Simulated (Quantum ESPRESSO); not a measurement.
A run of Quantum ESPRESSO 7.5 is set up as follows.

File pw.in:

```
&CONTROL
  calculation = 'scf'
  prefix = 'pwscf'
  outdir = './tmp'
  pseudo_dir = './pseudo'
  tprnfor = .true.
  tstress = .true.
  disk_io = 'low'
/
&SYSTEM
  ibrav = 0
  nat = 3
  ntyp = 2
  ecutwfc = 55
  ecutrho = 440
  nbnd = 22
  occupations = 'smearing'
  smearing = 'fd'
  degauss = 0.00367493
/
&ELECTRONS
  conv_thr = 6d-10
  electron_maxstep = 120
  mixing_beta = 0.5
/
ATOMIC_SPECIES
Ta   180.9479 Ta_pbe_v1.uspp.F.UPF
C     12.0110 C.pbe-n-kjpaw_psl.1.0.0.UPF
CELL_PARAMETERS angstrom
   3.1059000000    0.0000000000    0.0000000000
  -1.5529500000    2.6897883016    0.0000000000
   0.0000000000    0.0000000000    4.9464000000
ATOMIC_POSITIONS crystal
Ta     0.6666666667    0.3333333333    0.7479900000
Ta     0.3333333333    0.6666666667    0.2520100000
C      0.0000000000    0.0000000000    0.0000000000
K_POINTS automatic
10 10 6 0 0 0
```

The input pp_density.in:

```
&INPUTPP
  prefix = 'pwscf'
  outdir = './tmp'
  filplot = 'density.dat'
  plot_num = 0
/
&PLOT
  nfile = 1
  filepp(1) = 'density.dat'
  iflag = 3
  output_format = 6
  fileout = 'density.cube'
/
```

The input pp_potential.in:

```
&INPUTPP
  prefix = 'pwscf'
  outdir = './tmp'
  filplot = 'potential.dat'
  plot_num = 11
/
&PLOT
  nfile = 1
  filepp(1) = 'potential.dat'
  iflag = 3
  output_format = 6
  fileout = 'potential.cube'
/
```

Potentials or basis: SSSP 1.3 efficiency PBE.

Run with:

```bash
$ OMP_NUM_THREADS=1 pw.x -in pw.in > pw.out
$ OMP_NUM_THREADS=1 pp.x -in pp_density.in > pp_density.out
$ OMP_NUM_THREADS=1 pp.x -in pp_potential.in > pp_potential.out
```

Problem. Predict the band gap on the k mesh.

Solution. None (metal or under the smearing width).

Problem. What does it give for the largest force?

Solution. 0.230 eV/Å.

Forces in eV/Å, atoms in the order of the input:
```
Ta   0.000  0.000 -0.230
Ta   0.000  0.000  0.230
C    0.000  0.000  0.000
```

The run has no spin-orbit coupling, so splittings on Ta are missing.

Run time: the PBE single point behind this (3 atoms in its input) took 64 s (wall time) on one thread of Intel Xeon Platinum 8488C (Sapphire Rapids). The host was shared, so the time is rough.
